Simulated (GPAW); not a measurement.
ZrSiS:

```
Zr S Si
1.0
     3.54400    0.00000    0.00000
     0.00000    3.54400    0.00000
     0.00000    0.00000    8.05500
Zr S Si
2 2 2
Direct
  0.50000 0.00000 0.72750
  0.00000 0.50000 0.27250
  0.50000 0.00000 0.37800
  0.00000 0.50000 0.62200
  0.50000 0.50000 0.00000
  0.00000 0.00000 0.00000
```

| Item | Value |
| --- | --- |
| Program | GPAW 26.7.0 |
| Task | relaxation of cell and atoms |
| Functional | PBE |
| Potentials or basis | GPAW PAW data sets (gpaw-data 1.2.1) |
| Cutoff | 600 eV |
| Basis | pw |
| k mesh | 5 × 5 × 2 |
| Occupations | fermi-dirac, width 0.05 eV |
| Spin | no spin polarisation |

At the start: pressure 1.8 GPa; volume 16.86 Å³/atom.

Task: How do energy, volume and symmetry change on relaxing?

Result: Over 10 steps the energy falls by 2.9 meV/atom and the volume is 17.11 Å³/atom (+1.5 %); space group P4/nmm (No. 129, to 0.05 Å).

Step by step:
```
step  energy change (eV)  largest force (eV/Å)  pressure (GPa)  volume (Å³)
   1              0.0000                0.2954            1.77       101.17
   2             -0.0044                0.2260            1.60       101.30
   3             -0.0137                0.0605            0.80       101.97
   4             -0.0143                0.0599            0.66       102.08
   5             -0.0165                0.0301           -0.08       102.64
   6             -0.0166                0.0213           -0.11       102.67
   7             -0.0168                0.0353           -0.13       102.68
   8             -0.0170                0.0411           -0.11       102.69
   9             -0.0172                0.0281           -0.07       102.69
  10             -0.0173                0.0181           -0.04       102.68
```

Final structure:
```
Zr S Si
1.0
     3.55419    0.00000    0.00000
     0.00000    3.55419    0.00000
     0.00000    0.00000    8.12861
Zr S Si
2 2 2
Direct
  0.50000 0.00000 0.73060
  0.00000 0.50000 0.26940
  0.50000 0.00000 0.37856
  0.00000 0.50000 0.62144
  0.50000 0.50000 0.00000
  0.00000 0.00000 0.00000
```

Caveat: the k mesh is coarse (spacing up to 0.39 Å⁻¹), so the values aren't converged; the real-space grid changes only in steps as the cell moves.

The PBE cell relaxation behind this (6 atoms in its input) took 6.1 min of wall time on one thread of Arm Neoverse V1. The host was shared with other jobs, which can slow a run.
